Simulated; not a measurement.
# Sn under changes of volume

One of the cells (27.650 Å³/atom); the others are scaled copies at fixed shape and fractional positions:

```
CELL_PARAMETERS angstrom
-2.94014 2.94014 1.59930
2.94014 -2.94014 1.59930
2.94014 2.94014 -1.59930
ATOMIC_POSITIONS crystal
Sn 0.00000 0.00000 0.00000
Sn 0.75000 0.25000 0.50000
```

```yaml
Program: an electronic-structure code
Functional: r2SCAN
Potentials_or_basis: all-electron LAPW, scalar-relativistic
Cutoff: 208 eV (chosen from the basis error)
Basis_error_allowed: 0.001 eV/atom
k_mesh: 9 × 9 × 9
Occupations: fermi-dirac, width 0.05 eV
Spin: no spin polarisation
```

```tsv
volume (Å³/atom)	energy over the lowest point (meV/atom)	pressure (GPa)
25.991	?	?
26.544	7.25	2.3
27.097	1.57	1.0
27.650	0.00	-0.1
28.203	2.04	-1.1
28.756	7.34	-2.0
29.309	15.58	-2.8
```

Problem. What does the run at 25.991 Å³/atom give?

Solution. Energy over the lowest point 17.51 meV/atom; pressure 3.7 GPa.

Worked out: A Birch-Murnaghan fit of order 3 (a polynomial in V^(-2/3)) to the other rows has its minimum at 27.60 Å³/atom with B0 = V·E''(V) = 53 GPa and B' = 4.5 at fixed shape and positions, which overstates the stiffness. It gives 17.46 meV/atom at 25.991 Å³/atom, against the run's 17.51, and -dE/dV = 3.7 GPa, against 3.7.

Energies are extrapolated to zero smearing.

Run times: 7 timed runs behind this (r2SCAN single point; inputs of 2 atoms) took 23 to 26 s of wall time each (median 24 s), on one thread of Arm Neoverse V1. Launch command: `dft run input.yaml --threads 1 --pin off --max-ram 3072MiB --backend cpu --events-out ev --progress --plain --runs-dir out`. The hosts were shared, so the times are rough. The program was a development build.
